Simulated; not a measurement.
Ga2AsP: computed properties

Theory: DFT r2SCAN, scalar-relativistic, plane waves, PAW.

Cutoff 500 eV; k points 12×12×12 on the computed 4-atom cell (Γ-centred); Gaussian smearing, width 0.02 eV; no spin polarisation.

The structure is relaxed at this level of theory with its symmetry kept. Whether it is the stable form of this composition wasn't checked.

```xyz
4
Lattice="1.9648 1.1344 6.4205 -1.9648 1.1344 6.4205 0.0000 -2.2688 6.4205" Properties=species:S:1:pos:R:3 pbc="T T T"
Ga    0.0000    0.0000   19.2155
Ga    0.0000    0.0000    9.6785
P     0.0000    0.0000   12.0394
As    0.0000    0.0000    2.4050
```

```
Space group                                                                                                                                                                                                                         : R3m (No. 160)
Volume per atom                                                                                                                                                                                                                     : 21.47 Å³
Formation energy from the elements' standard states (uncorrected)                                                                                                                                                                   : -0.480 eV/atom
Generalised Kohn–Sham band gap                                                                                                                                                                                                      : 1.46 eV, direct at Γ
Löwdin character of the top 1 eV of the valence band                                                                                                                                                                                : As 4p 52 %, P 3p 25 %, Ga 4p 20 %
Löwdin character of the lowest 1 eV of the conduction band                                                                                                                                                                          : Ga 4p 31 %, Ga 4s 24 %, P 3p 13 %, P 3s 9 %, As 4p 7 %, unprojected 10 %
Electron masses at the edge by Cartesian direction of the computed cell, whose vectors are (1.965, 1.134, 6.421), (-1.965, 1.134, 6.421), (0.000, -2.269, 6.421) Å (m_e; degenerate bands sorted by energy; no spin-orbit coupling) : x: 0.11; y: 0.11; z: 0.18
Hole masses at the edge by Cartesian direction of the computed cell, whose vectors are (1.965, 1.134, 6.421), (-1.965, 1.134, 6.421), (0.000, -2.269, 6.421) Å (m_e; degenerate bands sorted by energy; no spin-orbit coupling)     : x: 0.49, 0.070; y: 0.49, 0.070; z: 0.88, 0.88
Bader charges (e)                                                                                                                                                                                                                   : Ga (1 in the cell) 0.88, Ga (1 in the cell) 0.80, P (1 in the cell) -0.90, As (1 in the cell) -0.78
```

Time and hardware: 5 of the runs behind this (inputs of 2 to 4 atoms) needed 19 s to 11 min of wall time each (median 47 s), on one thread of AMD EPYC (Zen 3), where recorded. Among them: r2SCAN single point, 11 min. Launch command of the longest: `dft run input.yaml --threads 1 --pin off --max-ram 2560MiB --backend cpu --events-out ev --progress --plain --runs-dir out`. Some hosts were shared with other jobs. The program was a development build.
